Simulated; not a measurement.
Crystal: BaH2.

```
Ba H
1.0
     4.46203    0.00000    0.00000
    -2.23101    3.86423    0.00000
     0.00000    0.00000    6.05529
Ba H
2 4
Cartesian
  0.0000 2.5762 1.5138
  2.2310 1.2881 4.5415
  0.0000 0.0000 0.0000
  0.0000 0.0000 3.0276
  2.2310 1.2881 1.5138
  0.0000 2.5762 4.5415
```

The cell comes from a database or a generator and needn't be the stable form of this composition.

- Program: an electronic-structure code
- Task: single point
- Functional: PBE
- Potentials or basis: built-in PAW
- Cutoff: 420 eV (not typed: the program's choice for these potentials)
- k mesh: 7 × 7 × 5
- Occupations: fermi-dirac, width 0.05 eV
- Spin: no spin polarisation

On this cell: pressure -0.5 GPa; largest force under 0.003 eV/Å; band gap on the k mesh 1.99 eV, indirect (least direct gap 2.84 eV).

The same run follows on a disturbed copy (atoms moved at random, drawn with an rms of 0.05 Å):

```
Ba H
1.0
     4.46203    0.00000    0.00000
    -2.23101    3.86423    0.00000
     0.00000    0.00000    6.05529
Ba H
2 4
Direct
  0.33096 0.66817 0.25348
  0.66834 0.33550 0.75552
  0.99525 0.99406 0.99873
  0.99374 0.99517 0.49997
  0.66771 0.33421 0.25824
  0.32475 0.64893 0.74858
```

Question: What changes?

Answer: The energy moves by +1.7 meV/atom; pressure -0.5 GPa; largest force 0.199 eV/Å; band gap on the k mesh 1.98 eV, indirect (least direct gap 2.84 eV).

Forces in eV/Å, atoms in the order of the input:
```
Ba   0.051 -0.025  0.047
Ba  -0.019 -0.157 -0.099
H    0.007  0.000  0.039
H    0.013 -0.003  0.023
H   -0.044 -0.013 -0.028
H   -0.008  0.198  0.017
```

Stress tensor (GPa, compression positive):
```
-0.39  0.13  0.00
 0.13 -0.80  0.00
 0.00  0.00 -0.36
```

Caveats: odd divisions of the mesh miss points on the zone boundary, where band edges often lie, so the gap on the mesh can be too wide; spin-orbit coupling is left out, which moves the levels of the heavy elements.

A k mesh can miss the band edges.

Timing: of two timed runs behind this (PBE single point; inputs of 6 atoms), the shorter took 4.3 s of wall time and the longer 31 s, on 2 threads of Arm Neoverse N1. Launch command: `dft run input.yaml --threads 2 --pin off --max-ram 5632MiB --backend cpu --events-out ev --progress --plain --runs-dir out`. The hosts were shared, so the times are rough. The program was a development build.
